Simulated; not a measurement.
Method: DFT PBE, scalar-relativistic, plane waves, PAW. Settings: cutoff 420 eV, Γ-centred meshes no coarser than 0.19 Å⁻¹ for metals and 0.3 Å⁻¹ for insulators (2π included), Gaussian smearing.

All energies are static (0 K, no zero-point motion). Only the structures computed here compete, so a lower one can exist. For metals, differences of a few meV/atom aren't resolved. No run with spin kept a moment.

11 distinct structures were compared, and only named types are asked about.

Which is lower for CO2, the cuprite or the quartz structure, and by how much?

The quartz structure, by 1215 meV/atom. It takes 7.4 Å³/atom against 6.0.

Which is lower for CO2, the fluorite or the cuprite structure, and by how much?

The cuprite structure, by 1821 meV/atom. It takes 6.0 Å³/atom against 7.6.

Which is lower for CO2, the cubic Laves (C15) or the cuprite structure, and by how much?

The cuprite structure, by 2873 meV/atom. It takes 6.0 Å³/atom against 8.7.

Cost: 13 of the runs behind this (inputs of 2 to 12 atoms) needed 3.2 s to 2 min of wall time each (median 29 s), on one thread of Intel Xeon 6975P-C (Granite Rapids) or Intel Xeon Platinum 8488C (Sapphire Rapids), where recorded. Some hosts were shared, and the program was a development build.
